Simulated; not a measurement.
The system is Ta2O5.

```
CELL_PARAMETERS angstrom
-2.65173 2.65173 4.79352
2.65173 -2.65173 4.79352
2.65173 2.65173 -4.79352
ATOMIC_POSITIONS crystal
Ta 0.80191 0.80191 0.00000
Ta 0.19809 0.19809 0.00000
O 0.50000 0.50000 0.50000
O 0.00000 0.00000 0.50000
O 0.00000 0.50000 0.00000
O 0.50000 0.00000 0.00000
O 0.00000 0.00000 0.00000
```

The cell comes from a database or a generator and needn't be the stable form of this composition.

```yaml
Program: an electronic-structure code
Task: relaxation of cell and atoms
Functional: PBEsol
Potentials_or_basis: built-in PAW
Cutoff: "420 eV (not typed: the program's choice for these potentials)"
k_mesh: 7 × 7 × 7
Occupations: fermi-dirac, width 0.05 eV
Spin: no spin polarisation
```

At the start: volume 19.26 Å³/atom.

**Question.** How do energy, volume and symmetry change on relaxing?

**Answer.** It ends after 7 steps and the volume is 18.80 Å³/atom (-2.4 %); space group I4/mmm (No. 139, to 0.05 Å).

The path:
| step | energy change (eV) | largest force (eV/Å) | volume (Å³) |
| --- | --- | --- | --- |
| 1 | 0.0000 | 0.1173 | 134.83 |
| 2 | -0.0586 | 0.0528 | 131.23 |
| 3 | -0.0582 | 0.0231 | 131.66 |
| 4 | -0.0581 | 0.0057 | 131.69 |
| 5 | -0.0498 | 0.0059 | 131.69 |
| 6 | -0.0501 | 0.0031 | 131.60 |
| 7 | -0.0498 | 0.0030 | 131.60 |

Final structure:
```
CELL_PARAMETERS angstrom
-2.62039 2.62039 4.79140
2.62039 -2.62039 4.79140
2.62039 2.62039 -4.79140
ATOMIC_POSITIONS crystal
Ta 0.80336 0.80336 0.00000
Ta 0.19664 0.19664 0.00000
O 0.50000 0.50000 0.50000
O 0.00000 0.00000 0.50000
O 0.00000 0.50000 0.00000
O 0.50000 0.00000 0.00000
O 0.00000 0.00000 0.00000
```

Caveat: the plane-wave basis is chosen anew once the cell has moved, so the energies of steps on either side of that aren't comparable; the pressure holds a Pulay correction of +0.5 GPa for the finite cutoff; the PAW data sets come from PBE, with cores solved anew for the run's functional, which leaves a small shift of forces and pressure.

The PBEsol cell relaxation behind this (7 atoms in its input) needed 17 s of wall time on 4 threads of Arm Neoverse V2, with a peak memory of 0.56 GiB. Launch command: `dft run input.yaml --threads 4 --pin off --max-ram 11264MiB --backend cpu --events-out ev --progress --plain --runs-dir out`. The host was shared, and the program was a development build.
